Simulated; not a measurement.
This session for an equation of state with a fit of CdSe, space group Fm-3m with the Python package of the program (0.2.0) holds a mistake.

Typed at the interpreter:
```pycon
>>> import warnings
>>> import dft as az
>>> import numpy as np
>>> from pymatgen.analysis.eos import EOS
>>> vectors0 = np.array([
...     [0.0, 2.873958, 2.873958],
...     [2.873958, 0.0, 2.873958],
...     [2.873958, 2.873958, 0.0],
... ])
>>> sites = [
...     ("Cd", (0.0, 0.0, 0.0)),
...     ("Se", (0.5, 0.5, 0.5)),
... ]
>>> def on_lattice(cell):
...     crystal = az.Crystal(lattice=az.Lattice.of(cell))
...     for symbol, position in sites:
...         crystal = crystal.atom(symbol, position)
...     return crystal
...
>>> warnings.simplefilter("ignore", az.DeckWarning)
>>> # uniform scaling of the cell
>>> volumes, energies = [], []
>>> for scale in np.linspace(0.9, 1.1, 9):
...     cell = vectors0 * scale ** (1 / 3)
...     base = (
...         on_lattice(cell).calculation()
...         .functional("pbesol")
...         .occupations("Fixed")
...         .basis(510)
...         .kpoints(6, 6, 6)
...     )
...     r = base.run(threads=1).report
...     volumes.append(abs(np.linalg.det(cell)) / len(sites))
...     energies.append(r["free_energy_ev"] / len(sites))
...     print(f"V = {volumes[-1]:8.4f} A^3/atom  F = {energies[-1]:.5f} eV/atom")
...
RunWarning: iter 1: σ=0 fill of 18 bands saw a band overlap (occupied 11.7612 eV > unoccupied 11.1834 eV) — on an unconverged iterate often a transient of an unconverged empty band; one that stands [...]
RunWarning: the bands overlap at the fill by count (18 filled at each k-point of a channel): the highest filled level, 11.723725 eV at k-index 3, stands 0.5674 eV over the lowest empty one, 11.156282 [...]
V =  21.3641 A^3/atom  F = -6804.59326 eV/atom
V =  21.9575 A^3/atom  F = -6804.60161 eV/atom
V =  22.5510 A^3/atom  F = -6804.60224 eV/atom
V =  23.1444 A^3/atom  F = -6804.59626 eV/atom
V =  23.7378 A^3/atom  F = -6804.58460 eV/atom
V =  24.3313 A^3/atom  F = -6804.56811 eV/atom
V =  24.9247 A^3/atom  F = -6804.54747 eV/atom
V =  25.5182 A^3/atom  F = -6804.52329 eV/atom
V =  26.1116 A^3/atom  F = -6804.49612 eV/atom
>>> for form in ["birch_murnaghan", "vinet"]:
...     fit = EOS(eos_name=form).fit(volumes, energies)
...     print(f"{form:18s} V0 {fit.v0:8.4f} A^3/atom  B0 {fit.b0_GPa:7.1f} GPa  B1 {fit.b1:5.2f}")
...
birch_murnaghan    V0  22.3027 A^3/atom  B0    71.5 GPa  B1  4.85
vinet              V0  22.3037 A^3/atom  B0    71.4 GPa  B1  4.73
```

The session ran to its end, but the result can't be trusted. Why?

The fault: fixed occupations, though the bands overlap at this level of theory. The correction:

```diff
--- before
+++ after
@@
         .functional("pbesol")
-        .occupations("Fixed")
+        .occupations("fermi_dirac", width=0.05)
         .basis(510)
```

At the Python prompt:
```pycon
[earlier lines as before]
>>> for scale in np.linspace(0.9, 1.1, 9):
...     cell = vectors0 * scale ** (1 / 3)
...     base = (
...         on_lattice(cell).calculation()
...         .functional("pbesol")
...         .occupations("fermi_dirac", width=0.05)
...         .basis(510)
...         .kpoints(6, 6, 6)
...     )
...     r = base.run(threads=1).report
...     volumes.append(abs(np.linalg.det(cell)) / len(sites))
...     energies.append(r["free_energy_ev"] / len(sites))
...     print(f"V = {volumes[-1]:8.4f} A^3/atom  F = {energies[-1]:.5f} eV/atom")
...
V =  21.3641 A^3/atom  F = -6804.60275 eV/atom
V =  21.9575 A^3/atom  F = -6804.61094 eV/atom
V =  22.5510 A^3/atom  F = -6804.61145 eV/atom
V =  23.1444 A^3/atom  F = -6804.60547 eV/atom
V =  23.7378 A^3/atom  F = -6804.59401 eV/atom
V =  24.3313 A^3/atom  F = -6804.57784 eV/atom
V =  24.9247 A^3/atom  F = -6804.55756 eV/atom
V =  25.5182 A^3/atom  F = -6804.53374 eV/atom
V =  26.1116 A^3/atom  F = -6804.50692 eV/atom
>>> for form in ["birch_murnaghan", "vinet"]:
...     fit = EOS(eos_name=form).fit(volumes, energies)
...     print(f"{form:18s} V0 {fit.v0:8.4f} A^3/atom  B0 {fit.b0_GPa:7.1f} GPa  B1 {fit.b1:5.2f}")
...
birch_murnaghan    V0  22.2977 A^3/atom  B0    69.9 GPa  B1  4.77
vinet              V0  22.2986 A^3/atom  B0    69.8 GPa  B1  4.64
```

Caveats:
- Total energies depend on the potentials; only differences at equal settings carry meaning.
- For a metal this k-point mesh is coarse: on a finer one energies can move by several to tens of meV an atom and pressures by half a GPa or more, differences at one mesh by less.
- This is a high-temperature or high-pressure form, not the ambient phase.
- This cell is a computed structure, which may not be the phase found in nature.
- Wall time of the script: 11 s on 1 thread of Arm Neoverse V1, with other jobs on the host, peak memory 0.46 GiB.
